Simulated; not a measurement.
**Run times of several calculations on WO3 with an O vacancy**

WO3 with an O vacancy, neutral cell. Cell: 31 atoms, space group P1, a = 7.589 Å, b = 7.589 Å, c = 7.772 Å, α = 90.00°, β = 90.00°, γ = 90.00°.

All runs are DFT with the program on 4 threads of AMD EPYC 9R45 96-Core Processor (Zen 5) (x86_64; 32 cores open to the job, memory cap 8.0 GiB, no GPU), a shared host.

Question: Rank the runs by wall time, shortest first.
A. single point at relaxed positions, r2SCAN, collinear spin, 500 eV, 3×3×3 k-points, smearing 0.01 eV
B. single point, PBE, collinear spin, 420 eV, 3×3×3 k-points, smearing 0.01 eV
C. relaxation of the ions, PBE, collinear spin, 420 eV, 3×3×3 k-points, smearing 0.01 eV

Answer: B (53 s, 2.5 GiB), A (2.4 min, 3.8 GiB), C (4.8 min, 2.9 GiB).
